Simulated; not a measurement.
# Al2O3: an axial (c/a) deformation path

The task here is to estimate one member of a computed series from the others.

Method: DFT LDA, scalar-relativistic, plane waves, PAW.

## Starting point

The structure is trigonal, space group R3m (No. 160). Conventional cell: a = 3.002 Å, b = 3.002 Å, c = 17.300 Å, α = 90.00°, β = 90.00°, γ = 120.00°. Around Al (site symmetry 3m) lie 6 O at 1.96 to 1.98 Å. Al (site symmetry 3m) has 5 O at 1.73 to 1.96 Å as nearest neighbours. O (site symmetry 3m) is surrounded by 3 Al at 1.73 Å. O (site symmetry 3m) is surrounded by 4 Al at 1.92 to 1.98 Å. O (site symmetry 3m) is surrounded by 4 Al at 1.96 Å.

Structure file:

```
Al O
1.0
     1.50084    0.86651    5.76671
    -1.50084    0.86651    5.76671
     0.00000   -1.73302    5.76671
Al O
2 3
Direct
  0.80706 0.80706 0.80706
  0.30674 0.30674 0.30674
  0.97183 0.97183 0.97183
  0.41788 0.41788 0.41788
  0.19349 0.19349 0.19349
```

It goes back to an entry of the Materials Project, which need not be the stable form.

The cell is taken as given, not relaxed at this level.

The first run:

At fixed volume and fractional coordinates, lengths along (0.000, 0.000, 1.000) are scaled against those across it; ρ is that ratio over its starting value.

The input, input.yaml:

```yaml
crystal:
  lattice:
    - [1.5843909772, 0.9147485572, 5.1745709616]
    - [-1.5843909772, 0.9147485572, 5.1745709616]
    - [0.0, -1.8294971144, 5.1745709616]
  atoms:
    - { symbol: Al, position: [0.80706128, 0.80706128, 0.80706128] }
    - { symbol: Al, position: [0.30673961, 0.30673961, 0.30673961] }
    - { symbol: O, position: [0.97182741, 0.97182741, 0.97182741] }
    - { symbol: O, position: [0.41787587, 0.41787587, 0.41787587] }
    - { symbol: O, position: [0.19349481, 0.19349481, 0.19349481] }
basis:
  ecutwfc: 420
kpoints:
  mp_grid: { grid: [12, 12, 12] }
hamiltonian:
  xc: lda
scf:
  occupations: { method: gaussian, width: 0.05 }
output:
  forces: true
  stress: true
  eigenvalues: true
```

Launch:

```sh
$ dft run input.yaml --threads 1 --pin off --max-ram 2560MiB --backend cpu --events-out ev --progress --plain --runs-dir out
```

Steps of the session up to this table: Point ρ = 0.850; At ρ = 1.200; At ρ = 0.920; ρ = 1.100; Point ρ = 0.960; Point ρ = 1.050; ρ = 0.800; At ρ = 1.300.

One table of the session follows, with a row left open; its other results are not shown here.

It belongs to the step «The scan collected». 

```
    ρ  ΔE (meV/atom)  pressure (GPa)  gap on the mesh (eV)
0.800          298.9             1.5                  3.21
0.850          158.3            -2.4                  3.58
0.920           41.5            -4.7                  3.89
0.960            9.6            -4.7                  4.06
1.000            0.0            -3.9                  4.22
1.050           17.3            -2.1                  4.37
1.100           64.9             0.6                  4.47
1.200              ?               ?                     ?
1.300          523.4            17.8                  2.89
```

Estimate the missing values for ρ = 1.200.

Worked estimate for «ΔE (meV/atom)». A straight line through the neighbours (1.100, 64.9) and (1.300, 523.4) gives 64.9 + (523.4 − 64.9) × (1.200 − 1.100) / (1.300 − 1.100) = 294.1; a parabola fitted to 3 rows on both sides gives 240.5.

The run gave: ΔE (meV/atom): 243.9; pressure (GPa): 8.1; gap on the mesh (eV): 3.99. In «ΔE (meV/atom)» the line misses by +50.2 and the parabola by -3.4.

Run times: 8 of the runs behind this (LDA single point; inputs of 5 atoms) needed 21 to 34 s of wall time each (median 22 s), on one thread of Intel Xeon at 2.5 GHz (Skylake/Cascade Lake). The hosts were shared with other jobs. The program was a development build.
